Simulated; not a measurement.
## GdIn: frozen-core PAW against all-electron methods

```
Gd In
1.0
     3.83000    0.00000    0.00000
     0.00000    3.83000    0.00000
     0.00000    0.00000    3.83000
Gd In
1 1
Direct
  0.00000 0.00000 0.00000
  0.50000 0.50000 0.50000
```

Atoms are numbered in the order listed.

The cell is COD entry 2310167, as deposited and not checked against the literature; nothing was relaxed.

Semilocal functionals without a Hubbard term describe localised f shells poorly; where the shell is localised, the real material differs.

Other magnetic orders may lie lower; this is the state that the run reached.

Spin–orbit coupling is left out, though it moves levels of the heavy atoms by tenths of an eV or more.

All numbers are computed: DFT, PBE, PAW with the program's default frozen-core files, scalar-relativistic; DFT, PBE, all-electron PAW with datasets made for the crystal, scalar-relativistic; DFT, PBE, all-electron LAPW, scalar-relativistic.

For PAW: a Γ-centred 9×9×9 k mesh, Fermi–Dirac smearing of 0.05 eV, cutoff 420 eV, spin-polarised from start moments Gd1 7 μB. The crystal-made all-electron datasets (AE datasets) take a cutoff of 280 eV at this cell. LAPW targets a basis error of 0.25 meV/atom. The runs share mesh, smearing and spin set-up. Plane-wave (PAW) pressures include the program's estimate of the Pulay term.

Stress and pressure are positive in compression.

Levels count from the Fermi level.

| quantity | PAW | AE datasets | LAPW |
| --- | --- | --- | --- |
| pressure (GPa) | -0.62 | -0.62 | -0.62 |
| moment of the cell (μB) | 7.213 | 7.212 | 7.212 |
| highest filled spin-up level at R (eV) | -2.428 | -2.427 | -2.427 |
| lowest empty spin-up level at R (eV) | 3.841 | 3.841 | 3.841 |
| highest filled spin-up level at Γ (eV) | -0.687 | -0.684 | -0.684 |
| lowest empty spin-up level at Γ (eV) | 3.057 | 3.057 | 3.058 |

PAW's pressure differs from the LAPW value by about 0.01 GPa or less.

Timing: 3 timed runs behind this (inputs of 2 atoms) took 37 s to 2.2 min of wall time each, on one thread (processor not recorded). The program was a development build.
